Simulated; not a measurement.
Runs of the program on AlAs. The structure is cubic, space group F-43m (No. 216). The conventional cell has a = 5.661 Å, b = 5.661 Å, c = 5.661 Å, α = 90.00°, β = 90.00°, γ = 90.00°. As (site symmetry -43m) is surrounded by 4 Al at 2.45 Å. Around Al (site symmetry -43m) lie 4 As at 2.45 Å.

| task | level | potentials or basis | cell | k mesh | cutoff (eV) | smearing | basis error allowed | gap on the mesh (eV) | pressure (GPa) |
| --- | --- | --- | --- | --- | --- | --- | --- | --- | --- |
| elastic constants | PBEsol | all-electron LAPW, scalar-relativistic | as given | 6 × 6 × 6 | 280 | fermi-dirac 0.05 eV | 0.001 eV/atom | 1.33 | 0.5 |
| phonons | LDA | all-electron LAPW, scalar-relativistic | as given | 6 × 6 × 6 | 280 | fermi-dirac 0.05 eV | 0.001 eV/atom | 1.34 | - |
| Born charges and dielectric tensor | LDA | all-electron PAW datasets made for the crystal | as given | 8 × 8 × 8 | 200 | fixed | - | 1.35 | - |
| relaxation of cell and atoms | RPBE | all-electron LAPW, scalar-relativistic | relaxed | 8 × 8 × 8 | - | fermi-dirac 0.05 eV | 0.001 eV/atom | (b) | 0.0 |
| band structure | LDA | all-electron LAPW, scalar-relativistic | as given | 8 × 8 × 8 | 258 | fermi-dirac 0.05 eV | 0.001 eV/atom | 1.35 | (a) |

Alike in all rows: no spin polarisation.

Fill in the values left out.

(a) -1.2; (b) 1.62.

Caveats: the program warned that the printed levels may be off, so bands, gaps and densities of states are rough (some runs).

A k mesh can miss the band edges, and the runs leave out spin-orbit coupling on As.

The runs don't all hold the same shells in valence.

Runs at the PBE level aren't shown here.

Timing: 5 timed runs behind this took 6.4 to 61 s of wall time each (median 19 s), on one thread of Intel Xeon Platinum 8488C (Sapphire Rapids) or Intel Xeon Platinum 8559C (Emerald Rapids). For example: LDA band structure (2 atoms), 6.4 s; LDA phonon run, 18 s; RPBE cell relaxation (2 atoms), 19 s; PBEsol elastic-constant run (2 atoms), 61 s. The times give a sense of scale, and aren't a controlled comparison. The hosts were shared with other jobs. The program was a development build.
